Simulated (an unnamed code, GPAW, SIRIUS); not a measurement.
## MgSe: energy against volume and a worked fit

The structure is cubic, space group F-43m (No. 216). Conventional cell: a = 5.938 Å, b = 5.938 Å, c = 5.938 Å, α = 90.00°, β = 90.00°, γ = 90.00°. Se (site symmetry -43m) has 4 Mg at 2.57 Å as nearest neighbours. Mg (site symmetry -43m) has 4 Se at 2.57 Å as nearest neighbours.

The cell comes from a database or a generator and needn't be the stable form of this composition.

The cell was scaled at fixed shape and fractions and run with the unnamed code, all-electron LAPW, scalar-relativistic; PBEsol, k mesh 8 × 8 × 8 on the cell of 2 atoms, fermi-dirac occupations of 0.05 eV, no spin polarisation, no spin-orbit coupling. Energies are those that the program minimises, any entropy of the smearing included.

| V (Å³/atom) | energy over the lowest row (meV/atom) |
| --- | --- |
| 24.5995 | 15.140 |
| 25.1229 | 6.418 |
| 25.6463 | 1.497 |
| 26.1697 | 0.000 |
| 26.6931 | ? |
| 27.2165 | 6.005 |
| 27.7399 | 12.944 |

Question: Fit the third-order Birch-Murnaghan form, give V0, B0 and B′, and predict the energy left open.

Answer: With y = (V0/V)^(2/3), E = E0 + (9 V0 B0/16) [(y - 1)³ B′ + (y - 1)² (6 - 4y)]. Least squares through the rows shown give V0 = 26.1519 Å³/atom, E0 = -0.002 meV, B0 = 47.51 GPa (1 eV/Å³ = 160.218 GPa) and B′ = 4.04, with a largest miss of 0.002 meV. At V = 26.6931 the form with these constants gives 1.602 meV; the run gave 1.599 meV an atom. Other set-ups at this level, from all their volumes (Å³/atom, GPa): GPAW, PAW data sets generated for this functional: V0 26.196, B0 47.73; SIRIUS, PseudoDojo 0.4.1 PBEsol standard (scalar relativistic): V0 26.171, B0 47.53.

The fit places the minimum almost at the lowest computed row, and the curve is steeper on compression than on expansion. This is the usual anharmonicity of a polar solid: closed-shell repulsion between the ions rises faster on shortening the Mg-Se bond than the electrostatic and covalent attraction weakens on stretching it. The modest bulk modulus fits the open tetrahedral network and the large, soft selenide ion. With B′ at 4.04, the third-order form nearly reduces to the second-order one, so the curve has little unusual anharmonicity over this range.

The omitted energy is recovered closely, but it lies between fitted points, which tests interpolation and not behaviour under strong compression. The close agreement of the three set-ups suggests that the core treatment and basis matter little here; it doesn't measure the error of the functional they share. Since symmetry fixes both the cell shape and the atomic positions, uniform scaling describes the hydrostatic response of this phase fully, but the resistance to shear remains undetermined.

Wall time of the runs with 2 atoms in the input: PBEsol equation of state in the unnamed code, 78 s on one thread of Intel Xeon at 2.7 GHz. Time covers all that its run computed. The hosts were shared, and the unnamed code was a development build.
